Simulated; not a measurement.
Light or heavy electrons for an n-channel?

Plane-wave DFT, PBE, scalar-relativistic PAW potentials, cutoff 420 eV, no spin-orbit coupling; no spin polarisation. Relaxed crystals whose conduction band edge is a single valley at Γ; masses by central differences along the Cartesian axes of the standard setting. A star marks a structure that wasn't matched here to a measured phase, so it may never have been made and needn't be stable; unstarred phases aren't always the most stable ones.

```tsv
crystal	gap (eV)	gap kind	m_x	m_y	m_z (mₑ)
AlGaAs₂ (R3m)*	0.68	direct	0.0479	0.0479	0.0654
TiO₂ (P4_2/mnm)	1.86	direct	1.16	1.16	0.577
InGaO₃ (P6_3/mmc)	1.34	indirect	0.19	0.19	0.16
ZnO (P6_3mc)	0.74	direct	0.137	0.137	0.138
```

Take a film 5 nm thick, normal along z, current along x, at 300 K. Work out the injection velocity, the density-of-states capacitance and the confinement shift.

For a non-degenerate gas v_T = √(2k_BT/πm_x) = 5.38×10⁶ cm/s ÷ √(m_x/mₑ); one valley with both spins has C_Q = e²√(m_x m_y)/πħ² = 66.9 μF/cm² × √(m_x m_y)/mₑ; hard walls lift the first subband by ħ²π²/(2m_z t²) = 376 meV nm² ÷ (t² m_z/mₑ).
| crystal | v_T (10⁷ cm/s) | C_Q (μF/cm²) | shift (meV) |
| --- | --- | --- | --- |
| AlGaAs₂ (R3m)* | 2.46 | 3.2 | 230 |
| TiO₂ (P4_2/mnm) | 0.50 | 77.6 | 26 |
| InGaO₃ (P6_3/mmc) | 1.23 | 12.7 | 94 |
| ZnO (P6_3mc) | 1.45 | 9.2 | 109 |

With a gate oxide of 1 nm equivalent thickness (3.45 μF/cm²), which gives the most current per gate overdrive in the ballistic limit?

The gate capacitance is the series value C_G = 1/(1/C_ox + 1/C_Q), and the current goes as C_G v_T: AlGaAs₂ (R3m)* 1.00, ZnO (P6_3mc) 0.89, InGaO₃ (P6_3/mmc) 0.82, TiO₂ (P4_2/mnm) 0.40 (relative). For an isotropic mass C_G v_T peaks where C_Q = C_ox, at about 0.05 mₑ. The lightest mass wins here, since its C_Q of 3.2 μF/cm² costs less than its speed gains. C_Q is the degenerate value and v_T the non-degenerate one; at high drain bias only forward-going states fill, which halves C_Q, while degeneracy raises the velocity, so values within about 10 % of each other aren't ranked. Scattering and the charge centroid are left out, and so are side valleys, which confinement lifts less and can make the lowest. In oxides whose conduction band is of d states, electrons tend to self-trap as polarons, and the band mass says little. Where the shift is over a third of the gap (AlGaAs₂ (R3m)*) the band isn't parabolic that far up, so the true shift is smaller and the mass larger. Semilocal functionals give gaps too small and so, as a rule, masses too light.

Cost: about 11 core-minutes for the runs cited, on Intel Xeon Platinum 8259CL (Skylake/Cascade Lake), Arm Neoverse V2, Arm Neoverse V1 (shared hosts).